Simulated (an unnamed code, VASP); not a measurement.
One calculation of BP, two programs

The input INCAR:

```
  ALGO = Normal
  EDIFF = 1E-7
  ENCUT = 520
  GGA = PE
  ISIF = 2
  ISMEAR = -1
  LASPH = T
  LCHARG = F
  LREAL = F
  LWAVE = F
  NBANDS = 16
  NELM = 100
  PREC = Accurate
  SIGMA = 0.05
```

Contents of KPOINTS:

```
k-points
0
Gamma
  10 10 5
```

The input POSCAR:

```
BP
1.0
    3.2302719691      0.0000000000      0.0000000000
   -1.6151359846      2.7974975864      0.0000000000
    0.0000000000      0.0000000000      5.3596877438
P B
2 2
Direct
    0.3333333333      0.6666666667      0.3745926600
    0.6666666667      0.3333333333      0.8745926600
    0.3333333333      0.6666666667      0.0004073400
    0.6666666667      0.3333333333      0.5004073400
```

Contents of input.yaml:

```yaml
crystal:
  lattice:
    - [3.2302719691, 0.0, 0.0]
    - [-1.6151359846, 2.7974975864, 0.0]
    - [0.0, 0.0, 5.3596877438]
  atoms:
    - { symbol: P, position: [0.3333333333, 0.6666666667, 0.37459266] }
    - { symbol: P, position: [0.6666666667, 0.3333333333, 0.87459266] }
    - { symbol: B, position: [0.3333333333, 0.6666666667, 0.00040734] }
    - { symbol: B, position: [0.6666666667, 0.3333333333, 0.50040734] }
hamiltonian:
  xc: pbe
  pseudopotentials: { kind: paw }
kpoints:
  mp_grid: { grid: [10, 10, 5] }
scf:
  occupations: { method: fermi_dirac, width: 0.05 }
output:
  forces: true
  stress: true
  eigenvalues: true
```

Change from the starting cell: volume scaled by 1.04.

Alike in both runs: task single point; functional PBE; k mesh 10 × 10 × 5; occupations fermi-dirac, width 0.05 eV; no spin polarisation.

|  | VASP | unnamed code |
| --- | --- | --- |
| version | VASP 6.6.1 | unnamed code |
| potentials or method | VASP PAW PBE potentials, release 64 (P, B) | unnamed-code PAW |
| plane-wave cutoff (eV) | 520 | 420 |
| valence electrons in the cell | 16 | 16 |

VASP gave:

- gap on the k mesh at the Fermi level (eV): 1.24
- least direct gap on the mesh (eV): 2.73
- pressure (GPa): -4.7
- largest component of the traceless stress (GPa): 0.22
- rms of the force components (eV/Å): 0.011

Problem. Which values does the unnamed code return?

Solution. gap on the k mesh at the Fermi level (eV): 1.25; least direct gap on the mesh (eV): 2.74; pressure (GPa): -4.5; largest component of the traceless stress (GPa): 0.22; rms of the force components (eV/Å): 0.010.

Atom by atom the forces differ by 0.000 eV/Å (rms over components).

Caveats: an odd mesh through Γ misses points on the zone boundary, where band edges often lie (VASP); odd divisions of the mesh miss points on the zone boundary, where band edges often lie, so the gap on the mesh can be too wide (unnamed code).

Run times:

|  | VASP | unnamed code |
| --- | --- | --- |
| wall time | not given | 1.1 s |
| run on | 1 core | 2 threads |
| processor | Intel Xeon Platinum 8488C (Sapphire Rapids) | Arm Neoverse V2 |
| launch command | `mpirun -np 1 vasp_std > vasp.out` | `dft run input.yaml --threads 2 --pin off --max-ram 5120MiB --backend cpu --events-out ev --progress --plain --runs-dir out` |

Each run was timed once on a host shared with other jobs, which can slow it. A time includes anything else that the run computed. The unnamed code was a development build.
